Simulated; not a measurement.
## NaNbO₃: zone-centre modes at 18 GPa

The calculation used an electronic-structure code, DFT PBE, scalar-relativistic, plane waves, PAW. Settings: 420 eV plane-wave cutoff, Γ-centred 8×8×8 mesh, fixed occupations. No spin polarisation. Phonons by linear response, acoustic sum rule imposed.

The cell, relaxed at 18 GPa:
```
Na Nb O
1.0
     3.86817    0.00000    0.00000
     0.00000    3.86817    0.00000
     0.00000    0.00000    3.86817
Na Nb O
1 1 3
Direct
  0.00000 0.00000 0.00000
  0.50000 0.50000 0.50000
  0.50000 0.50000 0.00000
  0.00000 0.50000 0.50000
  0.50000 0.00000 0.50000
```

Other phases may be more stable at this pressure.

Optical modes at Γ (transverse, no macroscopic field); i marks an imaginary frequency:
| frequency (cm⁻¹) | degeneracy | IR intensity of the level ((D/Å)²/amu) |
| --- | --- | --- |
| 159i | 3 | 153.20 |
| 80 | 3 | 0.00 |
| 143 | 3 | 1.81 |
| 633 | 3 | 158.73 |

3 of the 12 optical modes are unstable, so the structure is a saddle point of the energy and would distort without enlarging its cell.

* Electronic dielectric constant ε∞ (principal values): 5.81
* Refractive index √ε∞, mean: 2.41
* Kohn–Sham gap on the mesh: 1.83 eV
* Cost: 7.8 min on 1 thread of Arm Neoverse N1, with other jobs on the host, peak memory 1 GiB

Born effective charges (e):
```tsv
atom	Z*xx	Z*yy	Z*zz	mean
Na (atom 1)	1.12	1.12	1.12	1.12
Nb (atom 2)	9.34	9.34	9.34	9.34
O (atom 3)	-1.66	-1.66	-7.15	-3.49
```